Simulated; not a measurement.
Bi: stiffness from a series of strains

```
CELL_PARAMETERS angstrom
2.27300 1.31232 3.95400
-2.27300 1.31232 3.95400
0.00000 -2.62463 3.95400
ATOMIC_POSITIONS crystal
Bi 0.23389 0.23389 0.23389
Bi 0.76611 0.76611 0.76611
```

Atom numbers follow the list: Bi1, Bi2.

Structure: COD 9009658, as refined from experiment and not relaxed.

No spin–orbit coupling, which matters for the heavy atoms here.

All numbers below come from DFT, PBE, all-electron LAPW, scalar-relativistic.

The runs use a Γ-centred 11×11×11 k mesh, Fermi–Dirac smearing of 0.03 eV, basis error target 0.25 meV/atom, no spin polarisation.

The strain is applied along the Cartesian axes of the cell as listed (the other components stay zero). Fractional coordinates are held (clamped ions).

σ is the change of stress from the unstrained cell, whose pressure is 1.79 GPa (positive in compression); in σ tension is positive, so slopes are stress–strain coefficients at that pressure. In a metal the k mesh adds noise.

Only quantities that a quadratic follows smoothly over the whole series are listed; rougher ones are left out.

```
    εzz  σzz (GPa)  σxx (GPa)
-0.0300      -1.86      -1.28
-0.0200      -1.21      -0.83
 0.0000       0.00       0.00
 0.0100       0.57       0.38
 0.0200       1.12       0.74
 0.0300       1.65       1.08
```

**Question.** Fit the series and read off the stiffness at zero strain.

**Answer.** Least-squares fits y = p0 + p1 x + p2 x² to the rows give σzz (GPa): p1 = 58.4, p2 = -120; σxx (GPa): p1 = 39.3, p2 = -110. So C33 = 58 GPa and C13 = 39 GPa, for these axes.

**Question.** One run, at εzz = -0.0100, is withheld. Predict its row.

**Answer.** The fits give -0.60, -0.41; the run gave -0.59, -0.40.

Timing: 7 timed runs behind this (inputs of 2 atoms) took 40 to 51 s of wall time each (median 45 s), on one thread of Intel Xeon 6975P-C (Granite Rapids), where recorded. Launch command of the longest: `dft run input.yaml --threads 1 --pin off --max-ram 2048MiB --backend cpu --events-out ev --progress --plain --runs-dir out`. Some hosts were shared, and the program was a development build.
